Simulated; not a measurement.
**Settings and field gradients in SrZrS3**

Cell: a Materials Project structure (computed, not necessarily an observed phase), atoms as given.

```cif
data_SrZrS3
_symmetry_space_group_name_H-M 'Pnma'
_symmetry_Int_Tables_number 62
_cell_length_a 7.1588
_cell_length_b 9.8048
_cell_length_c 6.7619
_cell_angle_alpha 90.000
_cell_angle_beta 90.000
_cell_angle_gamma 90.000
loop_
_atom_site_label
_atom_site_type_symbol
_atom_site_symmetry_multiplicity
_atom_site_Wyckoff_symbol
_atom_site_fract_x
_atom_site_fract_y
_atom_site_fract_z
Sr Sr 4 c 0.0800 0.2500 0.4750
Zr Zr 4 a 0.0000 0.0000 0.0000
S9 S 4 c 0.5198 0.7500 0.4019
S13 S 8 d 0.3031 0.0503 0.1923
```

One atom of each set is listed.

Reference run. Level of theory: DFT, PBE, plane waves and PAW, scalar-relativistic, 420 eV cutoff, Γ-centred 4×3×4 k-points, Fermi–Dirac smearing 0.02 eV.

It gives V_zz (10²¹ V/m²) Sr -2.95 (η 0.05), S13 -2.48 (η 0.49), Zr 2.01 (η 0.47), among others. Each of these runs changes the input as listed (caps on SCF iterations aside):

A. total_charge: not typed → -1
B. kpoints.mp_grid.grid: [4, 3, 4] → [2, 2, 2]; scf.initial_density.chi_scale: not typed → 0.3

Task: How does each run end, and how far do the gradients move?

Result: 

| run | Sr V_zz (η) | S13 V_zz (η) | Zr V_zz (η) | largest change of a gradient tensor, all atoms | note |
| --- | --- | --- | --- | --- | --- |
| A | -2.98 (0.01) | -2.36 (0.38) | 2.11 (0.70) | 0.44 | converged; cell charge -1 on a uniform background; no gap left; odd number of electrons without spin polarisation |
| B | -2.99 (0.07) | -2.45 (0.55) | 2.14 (0.45) | 0.39 | converged; mesh coarser than the reference's |

Several of them move the gradients by like amounts.

In run B the shift comes from kpoints.mp_grid.grid: the other keys steer the path to self-consistency or leave the density as it is.

On the reference run: Without spin–orbit coupling (the program notes it for Sr and Zr) the gradients can shift by some per cent, and by up to a factor of two, as the program warns.

Cost: 3 timed runs behind this (inputs of 20 atoms) took 43 s to 1.8 min of wall time each, on one thread of Arm Neoverse V2. Launch command: `dft run input.yaml --threads 1 --pin off --max-ram 2560MiB --backend cpu --events-out ev --progress --plain --runs-dir out`. The hosts were shared with other jobs. The program was a development build.
